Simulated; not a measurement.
Exact exchange in HfSeS: computed gaps and pressures at one geometry

```cif
data_structure
_symmetry_space_group_name_H-M 'P 1'
_symmetry_Int_Tables_number 1
_cell_length_a 3.6965
_cell_length_b 3.6965
_cell_length_c 6.3021
_cell_angle_alpha 90.000
_cell_angle_beta 90.000
_cell_angle_gamma 120.000
_cell_volume 74.57
loop_
_atom_site_label
_atom_site_type_symbol
_atom_site_fract_x
_atom_site_fract_y
_atom_site_fract_z
_atom_site_occupancy
Hf1 Hf 0.00000 0.00000 0.98758 1
S1 S 0.66667 0.33333 0.76631 1
Se1 Se 0.33333 0.66667 0.24612 1
```

All runs: unnamed code, plane waves and PAW, scalar-relativistic (no spin–orbit coupling), 4×4×2 k-mesh, Gaussian smearing of 0.05 eV, no spin polarisation. Semilocal reference PBE: gap 0.64 eV, pressure 1.3 GPa. The hybrids carry no U.

Question: What gap and pressure does HSE06-type hybrid with an exact-exchange fraction of 0.35 give at this geometry?

Answer: Gap 1.74 eV, pressure -0.1 GPa.

Question: And the other functionals?

Answer: 
```
                                                                                    functional      gap  pressure (GPa)  cutoff (eV)  core-seconds
                                      PBE0-type hybrid with an exact-exchange fraction of 0.05  0.92 eV             1.1          420            41
                                     HSE06-type hybrid with an exact-exchange fraction of 0.15  1.09 eV             0.7          420            40
                                PBE0-type hybrid with an exact-exchange fraction taken as 1/ε∞  1.23 eV             0.8          420           560
                                                                                HSE06 + D3(BJ)  1.41 eV            -2.6          420            46
                                     HSE06-type hybrid with an exact-exchange fraction of 0.35  1.74 eV            -0.1          420            50
HSE06-type hybrid with an exact-exchange fraction of 0.45 and a screening parameter of 0.1 Å⁻¹  2.66 eV            -0.5          420            50
```

In the PBE0 form the gap grows almost linearly with the exact-exchange fraction, by 0.57 eV for each tenth. The dielectric-dependent PBE0 form takes the fraction 0.104 = 1/ε∞, that is ε∞ = 9.6. On shared hosts the hybrid runs at the reference's cutoff took roughly 14 to 200 times the core time of the semilocal one on the same mesh, with some more bands.

Caveats: core times come from shared hosts and scatter; gaps are read on a coarse mesh; stress loosely converged; the structure was taken from the Materials Project database, whose cells are computed, and wasn't matched to a measured crystal.

Hardware used for the timed runs behind this: 4 threads of Arm Neoverse V1. The machines were shared with other jobs. The program was a development build.
